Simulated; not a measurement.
Computed with DFT PBE, scalar-relativistic, plane waves, PAW. All cells share a 420 eV cutoff and Γ-centred k meshes spaced at most about 0.3 Å⁻¹ (about 0.25 or finer for metals, 2π included). Spin is collinear in cells that carry moments; the others ran without spin or lost their moments.

These are static total energies at zero pressure.

Two relaxed structures of PdRh:

A. (no moments)

```
CELL_PARAMETERS angstrom
1.37507 0.79389 4.47270
-1.37507 0.79389 4.47270
0.00000 -1.58779 4.47270
ATOMIC_POSITIONS crystal
Pd 0.00000 0.00000 0.00000
Rh 0.50000 0.50000 0.50000
```

B. (parallel moments up to 0.4 μB)

```
CELL_PARAMETERS angstrom
2.74652 0.00000 0.00000
-1.37326 2.37855 0.00000
0.00000 0.00000 4.51734
ATOMIC_POSITIONS crystal
Pd 0.00000 0.00000 0.00000
Rh 0.33333 0.66667 0.50000
```

Problem. Which form is favoured at zero pressure, and by what margin per atom?

Solution. A is lower, by 45 meV/atom. A has the CuPt (L1_1) type, space group R-3m (No. 166), 14.6 Å³/atom and no gap on its mesh; B has Pd and Rh ordered on hcp sites, space group P-6m2 (No. 187), 14.8 Å³/atom and no gap. Their magnetic states differ too. Even the lower one lies +0.08 eV/atom against the reference forms of the elements (uncorrected), so neither is stable at this level. In A, Pd has 6 Rh at 2.74 Å and 6 Pd at 2.75 Å; Rh has 6 Pd at 2.74 Å and 6 Rh at 2.75 Å. In B, Pd has 6 Pd at 2.75 Å and 6 Rh at 2.76 Å; Rh has 6 Rh at 2.75 Å and 6 Pd at 2.76 Å. Origin: A, reached from a Materials Project cell; B, invented.

Another magnetic order may lie lower. Cells relaxed within their symmetry can be saddle points.
